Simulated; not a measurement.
**SnSb (Fm-3m), elastic constants by finite strains: input and output**

Computed with PBEsol, all-electron LAPW, scalar-relativistic; not a measurement.

The cell comes from a PAW relaxation under the same functional.

Launched as:

```sh
dft run input.yaml --threads 1 --pin off --max-ram 2048MiB --backend cpu --events-out ev --progress --plain --runs-dir out
```

Input:

```yaml
crystal:
  lattice:
    - [0.0, 3.04374813762, 3.04374813762]
    - [3.04374813762, 0.0, 3.04374813762]
    - [3.04374813762, 3.04374813762, 0.0]
  atoms:
    - { symbol: Sn, position: [0.0, 0.0, 0.0] }
    - { symbol: Sb, position: [0.5, 0.5, 0.5] }
kpoints:
  mp_grid: { grid: [12, 12, 12] }
scf:
  occupations: { method: fermi_dirac, width: 0.05 }
hamiltonian:
  xc: pbesol
  pseudopotentials: { kind: all_electron, lapw: { basis_error: 0.001 } }
elastic:
  mode: relaxed_ion
  stencil: two_point
  amplitude: 0.008
```

The program printed:

```
Warning: RAYON_NUM_THREADS=1 ignored (pool sized by the plan → 1); use --threads N
LAPW: plane waves up to 7.652 Å⁻¹, error target 1.0e-3 eV per atom; small_component_spin mean_spin; Sn in spheres of 1.481 Å, 22 of its electrons in bands, Dirac shells []; Sb in spheres of 1.471 Å, 23 of its electrons in bands, ...
Engine: dft, x86_64-unknown-linux-gnu
Pseudopotentials: kind: all_electron
Pseudopotential: Sn, LAPW, valence charge 22, lapw/all_electron/scalar/gaussian/Sn, Koelling and Harmon's equation, gaussian nucleus
Pseudopotential: Sb, LAPW, valence charge 23, lapw/all_electron/scalar/gaussian/Sb, Koelling and Harmon's equation, gaussian nucleus
Functional definition: PBEsol
  exchange = pbesol_x
  correlation = pbesol_c
Crystal: 2 atoms, lattice volume = 56.397 Å³
Basis set: ecut = 223.0947555026805 eV, 411 PW (Γ), exchange–correlation at level 2
Bands: 27, of which v1, the nominal top of the filled ones, is band 23 counted from 1 (22 counted from 0)
Symmetry: 48 space group operations
Space group: Fm-3m (ITA 225), of the structure as read, at distance tolerance 3.8e-5 Å
k-points: 72 of 1728
Non-local potential: Sn, projectors of the file, none
[... 114 lines left out ...]
        -0.000      0.000     -0.000      0.000     -0.000     10.296
  reference stress σ⁰ (GPa):      0.019      0.019      0.019     -0.000     -0.000     -0.000
  no Pulay correction (none for the plane-wave cutoff is built on LAPW): the batch's stresses and constants are at fixed plane waves
  C* (energy form; C + prestress term) asymmetry max|C*_kj − C*_jk| = 7.105e-15 GPa — a small one proves nothing (zero by symmetry where the batch's group is 432, −43m or m−3m); a large one is finite-difference/SCF noise where ...
  moduli (Voigt/Reuss/Hill, GPa): K = 59.50/59.50/59.50   G = 28.34/15.27/21.80   E = 58.29   ν = 0.337
  mechanically stable: yes (min eigenvalue of sym C = 10.30 GPa)
  where every solve meets its electron count the energy-path curvature estimates C_jj along a normal strain and C_jj − ¼(σ⁰_aa + σ⁰_bb) along a shear (ab), closely only under elastic.basis: deformed
  strain η (Voigt 11):  stress-route row diagonal C_11 = 133.39 GPa, energy-path curvature d²(F+E_count)/dδ²/Ω₀ = 132.68 GPa
         δ    σ_11 (GPa)             F (eV)   n_scf  n_hpsi   n_pw
    -8.000e-3      -1.0788     -344306.8868074       8  138814    444   relax 0 steps, max|allowed force component| 1.48e-31 eV/Å
     8.000e-3       1.0554     -344306.8867512       8  139167    444   relax 0 steps, max|allowed force component| 1.17e-31 eV/Å
  strain η (Voigt 23):  stress-route row diagonal C_44 = 10.30 GPa, energy-path curvature d²(F+E_count)/dδ²/Ω₀ = 10.24 GPa
         δ    σ_23 (GPa)             F (eV)   n_scf  n_hpsi   n_pw
    -8.000e-3      -0.0824     -344306.8881585       7  219571    444   relax 0 steps, max|allowed force component| 4.14e-30 eV/Å
     8.000e-3       0.0824     -344306.8881585       7  219933    444   relax 0 steps, max|allowed force component| 5.92e-31 eV/Å
```

The calculation finished and met its thresholds.

**Elastic constants**

Elastic constants of a crystal by Kohn-Sham DFT: slopes of the stress over finite engineering strains of the given cell, Voigt indices, Cartesian axes as in the input.

| Item | Value |
| --- | --- |
| Pressure at rest | -0.019 GPa |
| Least elastic eigenvalue | 10.3 GPa |
| Elastically stable | yes |

```tsv
index	elastic (GPa)
11	133.4
12	22.56
44	10.3
```

Strained cells:

Stress of each strained cell less that at rest, tension positive.

| strain component | strain | stress xx (GPa) | stress yy (GPa) | stress zz (GPa) | stress yz (GPa) | stress xz (GPa) | stress xy (GPa) | relaxation steps |
| --- | --- | --- | --- | --- | --- | --- | --- | --- |
| xx | -0.008 | -1.098 | -0.196 | -0.196 | 0 | 0 | 0 | 0 |
| xx | 0.008 | 1.036 | 0.165 | 0.165 | 0 | 0 | 0 | 0 |
| yz | -0.008 | -0.0028 | 0.0006 | 0.0006 | -0.0824 | 0 | 0 | 0 |
| yz | 0.008 | -0.0028 | 0.0006 | 0.0006 | 0.0824 | 0 | 0 | 0 |

### Elastic moduli

Hill averages of a grain aggregate, Debye temperature from the mean sound speed over directions.

```
Bulk modulus                     : 59.5 GPa
Shear modulus                    : 21.8 GPa
Young modulus                    : 58.29 GPa
Poisson ratio                    : 0.3367
Bulk over shear modulus          : 2.729
Elastic anisotropy index         : 4.282
Least young modulus              : 29.2 GPa
Largest young modulus            : 126.9 GPa
Longitudinal sound speed         : 3537 m/s
Transverse sound speed           : 1755 m/s
Elastic debye temperature        : 178 K
Linear compressibility (x, y, z) : 5.602, 5.602, 5.602 1/TPa
Zener ratio                      : 0.1858
Cauchy pressure                  : 12.27 GPa
```

Limits of these numbers: responses of metals move with mesh and smearing; the softest shear constant rests on one k mesh, and a soft shear can herald a distortion on cooling.

Time and hardware: 2.2 min on 1 thread of Intel(R) Xeon(R) 6975P-C (Granite Rapids), on a shared host, peak memory 1.1 GiB.
